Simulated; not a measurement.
**NbC: a relaxation**

Wanted: a converged relaxation for NbC, and a check of what comes out. The structure is shown as the input types it.

Method: DFT, r2SCAN, PAW with the program's default frozen-core files, scalar-relativistic; relaxation of cell and atoms.

1 further run of the same task is left out (set aside as unsound or not needed).

## Step 1: The system as given

The structure is cubic, space group Fm-3m (No. 225). The conventional cell has a = 4.469 Å, b = 4.469 Å, c = 4.469 Å, α = 90.00°, β = 90.00°, γ = 90.00°. Around Nb (site symmetry m-3m) lie 6 C at 2.23 Å. C (site symmetry m-3m) is surrounded by 6 Nb at 2.23 Å.

As a file:

```cif
data_structure
_symmetry_space_group_name_H-M 'P 1'
_symmetry_Int_Tables_number 1
_cell_length_a 3.1601
_cell_length_b 3.1601
_cell_length_c 3.1601
_cell_angle_alpha 60.000
_cell_angle_beta 60.000
_cell_angle_gamma 60.000
_cell_volume 22.32
loop_
_atom_site_label
_atom_site_type_symbol
_atom_site_fract_x
_atom_site_fract_y
_atom_site_fract_z
_atom_site_occupancy
Nb1 Nb 0.00000 0.00000 0.00000 1
C1 C 0.50000 0.50000 0.50000 1
```

## Step 2: Running it

input.yaml

```yaml
crystal:
  lattice:
    - [0.0, 2.23455, 2.23455]
    - [2.23455, 0.0, 2.23455]
    - [2.23455, 2.23455, 0.0]
  atoms:
    - { symbol: Nb, position: [0.0, 0.0, 0.0] }
    - { symbol: C, position: [0.5, 0.5, 0.5] }
kpoints:
  mp_grid: { grid: [14, 14, 14] }
scf:
  occupations: { method: fermi_dirac, width: 0.08 }
  max_iter: 60
hamiltonian:
  xc: r2scan
  pseudopotentials: { kind: paw }
relax:
  f_tol: 0.002
  max_steps: 80
  cell: {}
output:
  forces: true
  stress: true
basis:
  ecutrho_ratio: 1
```

The run is started by

```console
> dft run input.yaml --threads 2 --pin off --max-ram 5120MiB --backend cpu --events-out ev --progress --plain --runs-dir out
```

Q: Will this input give a usable result? If not, why, and what should change?

The program finished normally, with warnings (cutoff below recommended). Its log warns: «basis.ecutrho_ratio = 1 (ecutrho = 500 eV) is below the records' recommended 2000 eV»

The suspect setting: basis.ecutrho_ratio is 1. The density cutoff must be at least four times the energy cutoff of the waves.

To check: delete basis.ecutrho_ratio (the default then holds).

Time and hardware: of two timed runs behind this (inputs of 2 atoms), the shorter took 4.8 s of wall time and the longer 27 s, on 2 threads of Intel Xeon 6975P-C (Granite Rapids). Of these: r2SCAN relaxation, 4.8 s. The hosts were shared, and the program was a development build.
